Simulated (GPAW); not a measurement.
# TaCo3 (Pm-3m) in GPAW: notebook

The runs below take TaCo3 through relaxation of cell and atoms, with PBEsol.

Everything below comes from runs of GPAW 26.7.0. Logs are shortened: lines on timing, memory, paths and dates and some standing lists are left out, and cuts for length are marked. The log counts tension as positive stress, the text compression.

## 1. The crystal as given

Symmetry: Pm-3m, No. 221, cubic system. The conventional cell has a = 3.670 Å, b = 3.670 Å, c = 3.670 Å, α = 90.00°, β = 90.00°, γ = 90.00°. Around Ta (site symmetry m-3m) lie 12 Co at 2.60 Å. Around Co (site symmetry 4/mmm) lie 4 Ta at 2.60 Å and 8 Co at 2.60 Å.

## 2. Relaxation of cell and atoms, PBEsol, collinear spin, ferromagnetic start

Input file run.py:

```python
from ase import Atoms
from ase.filters import FrechetCellFilter
from ase.io import write
from ase.optimize import BFGS
from gpaw import GPAW, PW, setup_paths

setup_paths.insert(0, '.')

atoms = Atoms(['Ta', 'Co', 'Co', 'Co'],
              cell=[[3.67, 0.0, 0.0],
                    [0.0, 3.67, 0.0],
                    [0.0, 0.0, 3.67]],
              scaled_positions=[[0.0, 0.0, 0.0],
                                [0.5, 0.5, 0.0],
                                [0.5, 0.0, 0.5],
                                [0.0, 0.5, 0.5]],
              pbc=True)
atoms.set_initial_magnetic_moments([0.0, 2.0, 2.0, 2.0])

calc = GPAW(mode=PW(600),
            xc='PBEsol',
            kpts={'size': (6, 6, 6), 'gamma': True},
            occupations={'name': 'fermi-dirac', 'width': 0.05},
            nbands=39,
            convergence={'density': 1e-05, 'forces': 0.0001},
            maxiter=150,
            txt='gpaw.txt')
atoms.calc = calc
opt = BFGS(FrechetCellFilter(atoms), trajectory='relax.traj', logfile='-')
done = opt.run(fmax=0.02, steps=60)
calc.write('gs.gpw')
write('result.traj', atoms)
print('Converged:', done)
print('Cell:', atoms.cell.cellpar().round(4))
print('Volume:', round(atoms.get_volume(), 4))
print(atoms.get_scaled_positions().round(5))
```

Potentials or basis: PAW data sets generated in the run's folder for this functional, pw.

Launch:

```
$ gpaw-setup -f PBEsol Co Ta
$ OMP_NUM_THREADS=1 python run.py
```

gpaw.txt:

```text
__  _  _
 | _ |_)|_||  |
 |__||  | ||/\| - 26.7.0

Input parameters:
  mode=PW(ecut=600.0),
  convergence={'density': 1e-05, 'forces': 0.0001},
  kpts=MonkhorstPack(size=(6, 6, 6), gamma=True),
  maxiter=150,
  nbands=39,
  occupations=Occupations(name='fermi-dirac', width=0.05),
  xc=XC(name='PBEsol')

Diagonalizing LCAO Hamiltonian
Converting LCAO to pw mode
   .--------.
  /|        |
 * |        |
 |Co        |
 | |        |
 | .-Co-----.
 |/    Co  /
 Ta-------*

Atoms  # Å, Bohr magnetons
|   | symbol |        x |        y |        z |    initial magnetic moments |
|---|--------|----------|----------|----------|-----------------------------|
| 0 |     Ta | 0.000000 | 0.000000 | 0.000000 | ( 0.0000,  0.0000,  0.0000) |
| 1 |     Co | 1.835000 | 1.835000 | 0.000000 | ( 0.0000,  0.0000,  2.0000) |
| 2 |     Co | 1.835000 | 0.000000 | 1.835000 | ( 0.0000,  0.0000,  2.0000) |
| 3 |     Co | 0.000000 | 1.835000 | 1.835000 | ( 0.0000,  0.0000,  2.0000) |

Unit cell  # Å
| periodic |        x |        y |        z |  lengths |    angles |
|----------|----------|----------|----------|----------|-----------|
|      yes | 3.670000 | 0.000000 | 0.000000 | 3.670000 | 90.000000 |
|      yes | 0.000000 | 3.670000 | 0.000000 | 3.670000 | 90.000000 |
|      yes | 0.000000 | 0.000000 | 3.670000 | 3.670000 | 90.000000 |

Number of symmetries: 48
Symmetry operations  # r_c * U_cc + t_c -> r_c
|    | kind |            matrix            |
|----|------|------------------------------|
|  0 |  E   |  1, 0, 0,  0, 1, 0,  0, 0, 1 |
|  1 |  σ   |  1, 0, 0,  0, 1, 0,  0, 0,-1 |
|  2 |  σ   |  1, 0, 0,  0, 0, 1,  0, 1, 0 |
|  3 |  C4  |  1, 0, 0,  0, 0, 1,  0,-1, 0 |
|  4 |  C4  |  1, 0, 0,  0, 0,-1,  0, 1, 0 |
|  5 |  σ   |  1, 0, 0,  0, 0,-1,  0,-1, 0 |
|  6 |  σ   |  1, 0, 0,  0,-1, 0,  0, 0, 1 |
|  7 |  C2  |  1, 0, 0,  0,-1, 0,  0, 0,-1 |
|  8 |  σ   |  0, 1, 0,  1, 0, 0,  0, 0, 1 |
[... 174 lines left out ...]
SCF iterations
|iter     | |      energy | eigst |  dens |force |  magmom |
|---------|-|-------------|-------|-------|------|---------|
|iter:   1| |  -38.446213 | +0.38 |       |      |  +6.0092|
|iter:   2| |  -38.267839 | -1.83 | -0.79 |      |  +5.8054|
|iter:   3| |  -38.416105 | -1.61 | -0.85 |      |  +4.2519|
|iter:   4| |  -38.396339 | -2.45 | -0.98 |      |  +2.8020|
|iter:   5| |  -38.438874 | -2.70 | -1.39 |      |  +2.0425|
|iter:   6| |  -38.437937 | -3.34 | -1.74 |      |  +1.6454|
|iter:   7| |  -38.442151c| -3.96 | -2.04 |      |  +1.5319|
|iter:   8| |  -38.445884c| -3.72 | -2.28 |      |  +1.4222|
|iter:   9| |  -38.446849c| -4.24 | -2.66 |      |  +1.3331|
|iter:  10| |  -38.448052c| -4.43 | -2.83 |      |  +1.2203|
[... 62 further cycles ...]
|iter:  73| |  -38.463906c| -4.63 | -2.79 |      |  -0.0133|
|iter:  74| |  -38.466672c| -4.08 | -2.72 |      |  +0.0505|
|iter:  75| |  -38.463457c| -4.41 | -2.35 |      |  +0.0631|
[... 113 lines left out ...]
|  7 |  C2  |  1, 0, 0,  0,-1, 0,  0, 0,-1 |
|  8 |  σ   |  0, 1, 0,  1, 0, 0,  0, 0, 1 |
[... 261 lines left out ...]
        Co
            Co
             Co
       Ta

Atoms  # Å, Bohr magnetons
|   | symbol |         x |         y |        z |    initial magnetic moments |
|---|--------|-----------|-----------|----------|-----------------------------|
| 0 |     Ta | -0.000000 | -0.000000 | 0.000000 | ( 0.0000,  0.0000,  0.0000) |
| 1 |     Co |  1.793104 |  1.793104 | 0.000000 | ( 0.0000,  0.0000, -0.0000) |
| 2 |     Co |  1.793104 |  0.000000 | 1.793104 | ( 0.0000,  0.0000, -0.0000) |
| 3 |     Co |  0.000000 |  1.793104 | 1.793104 | ( 0.0000,  0.0000, -0.0000) |

Unit cell  # Å
| periodic |        x |         y |         z |  lengths |    angles |
|----------|----------|-----------|-----------|----------|-----------|
|      yes | 3.586209 |  0.000000 |  0.000000 | 3.586209 | 90.000000 |
|      yes | 0.000000 |  3.586209 | -0.000000 | 3.586209 | 90.000000 |
|      yes | 0.000000 | -0.000000 |  3.586209 | 3.586209 | 90.000000 |

Number of symmetries: 48
Symmetry operations  # r_c * U_cc + t_c -> r_c
|    | kind |            matrix            |
|----|------|------------------------------|
|  0 |  E   |  1, 0, 0,  0, 1, 0,  0, 0, 1 |
|  1 |  σ   |  1, 0, 0,  0, 1, 0,  0, 0,-1 |
|  2 |  σ   |  1, 0, 0,  0, 0, 1,  0, 1, 0 |
|  3 |  C4  |  1, 0, 0,  0, 0, 1,  0,-1, 0 |
|  4 |  C4  |  1, 0, 0,  0, 0,-1,  0, 1, 0 |
|  5 |  σ   |  1, 0, 0,  0, 0,-1,  0,-1, 0 |
|  6 |  σ   |  1, 0, 0,  0,-1, 0,  0, 0, 1 |
|  7 |  C2  |  1, 0, 0,  0,-1, 0,  0, 0,-1 |
|  8 |  σ   |  0, 1, 0,  1, 0, 0,  0, 0, 1 |
[... 242 lines left out ...]
No gap
No difference between direct/indirect transitions

Stress tensor  # eV/Ang^3
|         x |         y |         z |
|-----------|-----------|-----------|
| -0.008223 |  0.000000 |  0.000000 |
|  0.000000 | -0.008223 |  0.000000 |
|  0.000000 |  0.000000 | -0.008223 |

Forces  # eV/Ang
|        x |        y |        z |
|----------|----------|----------|
| -0.00000 | -0.00000 | -0.00000 |  # Ta   0
|  0.00000 |  0.00000 | -0.00000 |  # Co   1
|  0.00000 | -0.00000 |  0.00000 |  # Co   2
| -0.00000 |  0.00000 |  0.00000 |  # Co   3

Interpolating wave functions to new cell

        Co
            Co
             Co
       Ta

Atoms  # Å, Bohr magnetons
|   | symbol |         x |         y |        z |    initial magnetic moments |
|---|--------|-----------|-----------|----------|-----------------------------|
| 0 |     Ta | -0.000000 | -0.000000 | 0.000000 | ( 0.0000,  0.0000,  0.0000) |
| 1 |     Co |  1.796106 |  1.796106 | 0.000000 | ( 0.0000,  0.0000, -0.0000) |
| 2 |     Co |  1.796106 |  0.000000 | 1.796106 | ( 0.0000,  0.0000, -0.0000) |
| 3 |     Co |  0.000000 |  1.796106 | 1.796106 | ( 0.0000,  0.0000, -0.0000) |

Unit cell  # Å
| periodic |        x |         y |         z |  lengths |    angles |
|----------|----------|-----------|-----------|----------|-----------|
|      yes | 3.592212 | -0.000000 | -0.000000 | 3.592212 | 90.000000 |
|      yes | 0.000000 |  3.592212 |  0.000000 | 3.592212 | 90.000000 |
|      yes | 0.000000 |  0.000000 |  3.592212 | 3.592212 | 90.000000 |

Number of symmetries: 48
Symmetry operations  # r_c * U_cc + t_c -> r_c
|    | kind |            matrix            |
|----|------|------------------------------|
|  0 |  E   |  1, 0, 0,  0, 1, 0,  0, 0, 1 |
|  1 |  σ   |  1, 0, 0,  0, 1, 0,  0, 0,-1 |
|  2 |  σ   |  1, 0, 0,  0, 0, 1,  0, 1, 0 |
|  3 |  C4  |  1, 0, 0,  0, 0, 1,  0,-1, 0 |
|  4 |  C4  |  1, 0, 0,  0, 0,-1,  0, 1, 0 |
|  5 |  σ   |  1, 0, 0,  0, 0,-1,  0,-1, 0 |
|  6 |  σ   |  1, 0, 0,  0,-1, 0,  0, 0, 1 |
|  7 |  C2  |  1, 0, 0,  0,-1, 0,  0, 0,-1 |
|  8 |  σ   |  0, 1, 0,  1, 0, 0,  0, 0, 1 |
[... 240 lines left out ...]
No gap
No difference between direct/indirect transitions

Stress tensor  # eV/Ang^3
|         x |         y |        z |
|-----------|-----------|----------|
|  0.000520 | -0.000000 | 0.000000 |
| -0.000000 |  0.000520 | 0.000000 |
|  0.000000 |  0.000000 | 0.000520 |

Forces  # eV/Ang
|       x |        y |        z |
|---------|----------|----------|
| 0.00000 | -0.00000 | -0.00000 |  # Ta   0
| 0.00000 |  0.00000 | -0.00000 |  # Co   1
| 0.00000 | -0.00000 | -0.00000 |  # Co   2
| 0.00000 |  0.00000 |  0.00000 |  # Co   3

# Writing to gs.gpw (mode='')
```

stdout:

```text
Step          Energy          fmax
BFGS:    0      -38.481289        1.192903
BFGS:    1      -38.532430        0.972856
BFGS:    2      -38.616465        0.094812
BFGS:    3      -38.619027        0.006022
Converged: True
Cell: [ 3.5922  3.5922  3.5922 90.     90.     90.    ]
Volume: 46.3539
[[0.  0.  0. ]
 [0.5 0.5 0. ]
 [0.5 0.  0.5]
 [0.  0.5 0.5]]
```

Wall time 8.1 min (1 thread of Arm Neoverse V2, shared host); peak memory 0.3 GiB.

Results:

- Free energy: -38.6190 eV
- Relaxed volume: 11.59 Å³/atom
- Relaxed cell: a = 3.592 Å, b = 3.592 Å, c = 3.592 Å, α = 90.00°, β = 90.00°, γ = 90.00°
- Space group after relaxing (to 0.05 Å): Pm-3m (No. 221)
- Energy gained by relaxing: 34.9 meV/atom
- Ionic steps: 4
- Pressure after relaxing: -0.1 GPa
- Band gap on the k mesh: none (metal or under the smearing width)
- Net moment: 0.00 μB per cell

The path:
```csv
step,energy change (eV),largest force (eV/Å),pressure (GPa),volume (Å³)
1,0.0000,0.0000,-15.47,49.43
2,-0.0515,0.0000,-12.78,48.80
3,-0.1371,0.0000,1.32,46.12
4,-0.1395,0.0000,-0.08,46.35
```

Final structure:
```
CELL_PARAMETERS angstrom
3.59221 0.00000 0.00000
0.00000 3.59221 0.00000
0.00000 0.00000 3.59221
ATOMIC_POSITIONS crystal
Ta 0.00000 0.00000 0.00000
Co 0.50000 0.50000 0.00000
Co 0.50000 0.00000 0.50000
Co 0.00000 0.50000 0.50000
```

Caveat: each step starts from the last one's moments, so a moment once lost doesn't come back; the starting moments collapsed, and a magnetic state may lie lower; the real-space grid changes only in steps as the cell moves. The run has no spin-orbit coupling, so splittings on Ta are missing.

## 3. Relaxation of cell and atoms, PBEsol, collinear spin, ferromagnetic start, target pressure 2 GPa, at which the enthalpy is minimised

Edit run.py of step 2 so:

```diff
@@ -4,2 +4,3 @@
 from ase.optimize import BFGS
+from ase.units import GPa
 from gpaw import GPAW, PW, setup_paths
@@ -28,3 +29,3 @@
 atoms.calc = calc
-opt = BFGS(FrechetCellFilter(atoms), trajectory='relax.traj', logfile='-')
+opt = BFGS(FrechetCellFilter(atoms, scalar_pressure=2 * GPa), trajectory='relax.traj', logfile='-')
 done = opt.run(fmax=0.02, steps=60)
```

Potentials or basis: PAW data sets generated in the run's folder for this functional, pw.

Launch:

```
$ gpaw-setup -f PBEsol Co Ta
$ OMP_NUM_THREADS=1 python run.py
```

Run time: 8.3 min. Hardware: 1 thread of Arm Neoverse V2, shared host; peak memory 0.3 GiB.

The run converged. Its results:

```
Free energy                                            : -38.6148 eV
Relaxed volume                                         : 11.51 Å³/atom
Relaxed cell                                           : a = 3.584 Å, b = 3.584 Å, c = 3.584 Å, α = 90.00°, β = 90.00°, γ = 90.00°
Space group after relaxing (to 0.05 Å)                 : Pm-3m (No. 221)
Energy change on relaxing (the enthalpy is what falls) : -33.9 meV/atom
Ionic steps                                            : 4
Pressure after relaxing                                : 1.9 GPa
Band gap on the k mesh                                 : none (metal or under the smearing width)
Net moment                                             : 0.00 μB per cell
```

The path:
```tsv
step	energy change (eV)	largest force (eV/Å)	pressure (GPa)	volume (Å³)
1	0.0000	0.0000	-15.47	49.43
2	-0.0576	0.0000	-12.41	48.72
3	-0.1295	0.0000	3.60	45.76
4	-0.1355	0.0000	1.87	46.03
```

Final structure:
```xyz
4
Lattice="3.5839 0.0000 0.0000 0.0000 3.5839 0.0000 0.0000 0.0000 3.5839" Properties=species:S:1:pos:R:3 pbc="T T T"
Ta    0.0000    0.0000    0.0000
Co    1.7919    1.7919    0.0000
Co    1.7919    0.0000    1.7919
Co    0.0000    1.7919    1.7919
```

Levels at points of the mesh, in eV from the Fermi level:
Spin up:
| k point | band 16 | band 17 | band 18 | band 19 | band 20 | band 21 | band 22 | band 23 | band 24 | band 25 |
| --- | --- | --- | --- | --- | --- | --- | --- | --- | --- | --- |
| (0.00, 0.00, 0.00) | -0.22 | 0.23 | 0.55 | 0.55 | 0.55 | 2.74 | 2.74 | 3.09 | 3.09 | 3.09 |
| (0.50, 0.00, 0.00) | -0.87 | -0.80 | -0.80 | -0.78 | -0.05 | 0.55 | 0.87 | 0.87 | 1.85 | 2.77 |
| (0.50, 0.50, 0.00) | -2.01 | -1.15 | -0.94 | -0.94 | -0.70 | -0.50 | 1.65 | 1.65 | 2.02 | 2.02 |
| (0.50, 0.50, 0.50) | -1.47 | -0.43 | 0.31 | 0.31 | 0.31 | 0.73 | 0.73 | 0.73 | 2.20 | 2.20 |
Spin down:
```tsv
k point	band 17	band 18	band 19	band 20	band 21	band 22	band 23	band 24
(0.00, 0.00, 0.00)	0.23	0.55	0.55	0.55	2.74	2.74	3.09	3.09
(0.50, 0.00, 0.00)	-0.80	-0.80	-0.78	-0.05	0.55	0.87	0.87	1.85
(0.50, 0.50, 0.00)	-1.15	-0.94	-0.94	-0.70	-0.50	1.65	1.65	2.02
(0.50, 0.50, 0.50)	-0.43	0.31	0.31	0.31	0.73	0.73	0.73	2.20
```

Caveat: each step starts from the last one's moments, so a moment once lost doesn't come back; the starting moments collapsed, and a magnetic state may lie lower; the real-space grid changes only in steps as the cell moves. Spin-orbit coupling is left out, which matters for the levels of Ta.

[end of part 1 of 2]
